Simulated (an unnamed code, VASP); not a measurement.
Given: the input of a run of the unnamed code on LaH3.

input.yaml

```yaml
crystal:
  lattice:
    - [0.0, 2.78647945, 2.78647945]
    - [2.78647945, 0.0, 2.78647945]
    - [2.78647945, 2.78647945, 0.0]
  atoms:
    - { symbol: La, position: [0.0, 0.0, 0.0] }
    - { symbol: H, position: [0.25, 0.25, 0.25] }
    - { symbol: H, position: [0.75, 0.75, 0.75] }
    - { symbol: H, position: [0.5, 0.5, 0.5] }
hamiltonian:
  xc: pbe
  pseudopotentials: { kind: paw }
kpoints:
  mp_grid: { grid: [8, 8, 8] }
scf:
  occupations: { method: fermi_dirac, width: 0.05 }
output:
  forces: true
  stress: true
  eigenvalues: true
```

Potentials or basis: unnamed-code PAW.

Launch:

```console
$ dft run input.yaml --threads 2 --pin off --max-ram 5120MiB --backend cpu --events-out ev --progress --plain --runs-dir out
```

Task: Set up the same calculation for VASP 6.6.1. Potentials there: VASP PAW PBE potentials, release 64 (La, H).

Result: As run (the cutoff follows the program's own potentials):

File INCAR:

```
SYSTEM = LaH3
ALGO = Normal
EDIFF = 1E-7
ENCUT = 520
GGA = PE
ISIF = 2
ISMEAR = -1
LASPH = .TRUE.
LCHARG = .FALSE.
LREAL = .FALSE.
LWAVE = .FALSE.
NBANDS = 15
NELM = 60
PREC = Accurate
SIGMA = 0.05
```

Contents of KPOINTS:

```
k-points
0
G
  8 8 8
  0 0 0
```

File POSCAR:

```
LaH3
1.0
    0.0000000000      2.7864794500      2.7864794500
    2.7864794500      0.0000000000      2.7864794500
    2.7864794500      2.7864794500      0.0000000000
La H
1 3
Direct
    0.0000000000      0.0000000000      0.0000000000
    0.2500000000      0.2500000000      0.2500000000
    0.7500000000      0.7500000000      0.7500000000
    0.5000000000      0.5000000000      0.5000000000
```

Potentials or basis: VASP PAW PBE potentials, release 64 (La, H).

Run with:

```console
$ cat potpaw_PBE.64/La/POTCAR potpaw_PBE.64/H/POTCAR > POTCAR
$ mpirun -np 1 vasp_std > vasp.out
```

Both were run:

|  | VASP | unnamed code | unnamed code less VASP |
| --- | --- | --- | --- |
| gap on the k mesh at the Fermi level (eV) | none | none | - |
| pressure (GPa) | -0.4 | -0.2 | +0.25 |

A gap of «none» marks a metal or a gap that the smearing closes. The functional is the same, so the differences come from potentials, cutoffs and numerics.

The runs have no spin-orbit coupling, so splittings on La are missing.

Time and hardware:

|  | unnamed code | VASP |
| --- | --- | --- |
| wall time | 1.4 s | not given |
| run on | 2 threads | 1 core |
| processor | Arm Neoverse V1 | AMD EPYC 7R43 (Zen 3) |
| launch command | `dft run input.yaml --threads 2 --pin off --max-ram 5120MiB --backend cpu --events-out ev --progress --plain --runs-dir out` | `mpirun -np 1 vasp_std > vasp.out` |

Each time is that of a single run on a host shared with other jobs, which can slow it. A run may also have computed things that aren't shown. The unnamed code was a development build. These times show the scale of the cost.
